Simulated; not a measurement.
Input and command of a plane-wave DFT calculation:

```yaml
crystal:
  lattice:
    - [0.0, 3.5205340305, 3.5205340305]
    - [3.5205340305, 0.0, 3.5205340305]
    - [3.5205340305, 3.5205340305, 0.0]
  atoms:
    - { symbol: Li, position: [0.5, 0.5, 0.5] }
    - { symbol: Li, position: [0.75, 0.75, 0.75] }
    - { symbol: Pt, position: [0.125, 0.125, 0.125] }
    - { symbol: Pt, position: [0.625, 0.125, 0.125] }
    - { symbol: Pt, position: [0.125, 0.125, 0.625] }
    - { symbol: Pt, position: [0.125, 0.625, 0.125] }
basis:
  ecutwfc: 420
kpoints:
  mp_grid: { grid: [8, 8, 8] }
hamiltonian:
  xc: pbesol
scf:
  occupations: { method: gaussian, width: 0.1 }
output:
  forces: true
  stress: true
  eigenvalues: true
```

```bash
dft run input.yaml --threads 1 --pin off --max-ram 2560MiB --backend cpu --events-out ev --progress --plain --runs-dir out
```

Processor: Intel(R) Xeon(R) 6975P-C (Granite Rapids), 1 thread, on a host shared with other jobs.

Question: Estimate time, memory and problem size.

Answer: About 3.2 s on 1 thread of Intel(R) Xeon(R) 6975P-C (Granite Rapids), on a shared host, peak memory 0.42 GiB. It solves 47 bands at 29 k points (the mesh reduced by symmetry) with about 1687 plane waves, in 7 SCF iterations.
